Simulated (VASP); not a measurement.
Wanted: the native input for a VASP 6.6.1 run.

| Quantity | Value |
| --- | --- |
| Task | relaxation of cell and atoms |
| Functional | PBEsol |
| Potentials or basis | VASP PAW PBE potentials, release 64 (Be, Te) |
| Cutoff | 600 eV |
| k mesh | 9 × 9 × 4 |
| Occupations | gaussian, width 0.02 eV |
| Spin | no spin polarisation |
| Dipole correction | no |
| Further INCAR settings | ALGO = Fast; EDIFF = 1e-06; IBRION = 2; EDIFFG = -0.005; NSW = 100; ISIF = 3 |

The structure of BeTe lies in POSCAR:

```
BeTe
1.0
    3.9966375506      0.0000000000      0.0000000000
   -1.9983187753      3.4611896486      0.0000000000
    0.0000000000      0.0000000000      6.5867710000
Be Te
2 2
Direct
    0.6666666700      0.3333333300      0.5004330000
    0.3333333300      0.6666666700      0.0004330000
    0.6666666700      0.3333333300      0.8745680000
    0.3333333300      0.6666666700      0.3745680000
```

The cell comes from a database or a generator and needn't be the stable form of this composition.

One way to write it, as run:

INCAR

```
SYSTEM = BeTe
ALGO = Fast
EDIFF = 1E-6
EDIFFG = -0.005
ENCUT = 600
GGA = PS
IBRION = 2
ISIF = 3
ISMEAR = 0
LASPH = .TRUE.
LCHARG = .FALSE.
LREAL = .FALSE.
LWAVE = .FALSE.
NELM = 100
NSW = 100
PREC = Accurate
SIGMA = 0.02
```

KPOINTS

```
k-points
0
G
  9 9 4
  0 0 0
```

Potentials or basis: VASP PAW PBE potentials, release 64 (Be, Te).

Launch:

```console
$ cat potpaw_PBE.64/Be/POTCAR potpaw_PBE.64/Te/POTCAR > POTCAR
$ mpirun -np 1 vasp_std > vasp.out
```

Results of the run:

| Quantity | Value |
| --- | --- |
| Relaxed volume | 22.10 Å³/atom |
| Relaxed cell | a = 3.954 Å, b = 3.954 Å, c = 6.529 Å, α = 90.00°, β = 90.00°, γ = 120.00° |
| Space group after relaxing (to 0.05 Å) | P6_3mc (No. 186) |
| Energy gained by relaxing | 3.9 meV/atom |
| Ionic steps | 6 |
| Pressure after relaxing | 0.0 GPa |
| Band gap on the k mesh | 2.13 eV, indirect (least direct gap 2.74 eV) |

Caveat: the PAW data sets were made with another functional, which shifts forces and pressure a little; spin-orbit coupling is left out, which moves the levels of the heavy elements; an odd mesh through Γ misses points on the zone boundary, where band edges often lie.

It took 66 s on 1 thread of Intel(R) Xeon(R) 6975P-C (Granite Rapids) (shared host), peak memory 0.26 GiB.
